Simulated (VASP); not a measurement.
EuMg2Bi2 in VASP: the effect of Hubbard term

EuMg2Bi2:

```
CELL_PARAMETERS angstrom
4.77160 0.00000 0.00000
-2.38580 4.13233 0.00000
0.00000 0.00000 7.83650
ATOMIC_POSITIONS crystal
Bi 0.33333 0.66667 0.75008
Bi 0.66667 0.33333 0.24992
Eu 0.00000 0.00000 0.00000
Mg 0.33333 0.66667 0.37240
Mg 0.66667 0.33333 0.62760
```

Alike in all runs:

| Property | Result |
| --- | --- |
| Program | VASP 6.6.1 |
| Task | density of states |
| Functional | r2SCAN |
| Potentials or basis | VASP PAW PBE potentials, release 64 (Bi_d, Eu, Mg) |
| Cutoff | 520 eV |
| k mesh | 5 × 5 × 3 |
| Occupations | tetrahedron |
| Spin | collinear spin, ferromagnetic start |
| Starting moments | [0.0, 0.0, 7.0, 0.0, 0.0] μB |
| Further INCAR settings | ALGO = Normal; EDIFF = 1e-06 |

Q: One run gave: gap on the mesh 0.13 eV; pressure 0.3 GPa; largest force 0.02 eV/Å. Which Hubbard term did it use?
A. Eu f U = 6 eV
B. none
C. Eu f U = 3 eV
D. Eu f U = 4 eV
E. Eu f U = 5 eV

A: B.

| Hubbard term | gap on the mesh (eV) | pressure (GPa) | largest force (eV/Å) |
| --- | --- | --- | --- |
| none | 0.13 | 0.3 | 0.02 |
| Eu f U = 2 eV | 0.51 | 0.5 | 0.02 |
| Eu f U = 3 eV | 0.65 | 0.7 | 0.03 |
| Eu f U = 4 eV | 0.75 | 0.7 | 0.04 |
| Eu f U = 5 eV | 0.82 | 0.8 | 0.05 |
| Eu f U = 6 eV | 0.87 | 0.8 | 0.07 |
| Eu f U = 8 eV | 0.94 | 0.9 | 0.09 |

Caveats: the PAW data sets were made with another functional, which shifts forces and pressure a little; spin-orbit coupling is left out, which as a rule narrows the gap of such compounds by several tenths of an eV; an odd mesh through Γ misses points on the zone boundary, where band edges often lie; without U or exact exchange the f levels are misplaced, which can close gaps and shift moments and volumes (some runs).

A gap of «none» marks a metal or a gap under the smearing width.

Cost: 7 timed runs behind this (inputs of 5 atoms) needed 6.5 to 9.1 min of wall time each (median 7.1 min), on one MPI rank of AMD EPYC 9R45 (Zen 5). Launch command: `mpirun -np 1 vasp_std > vasp.out`. The hosts were shared with other jobs, which can slow a run.
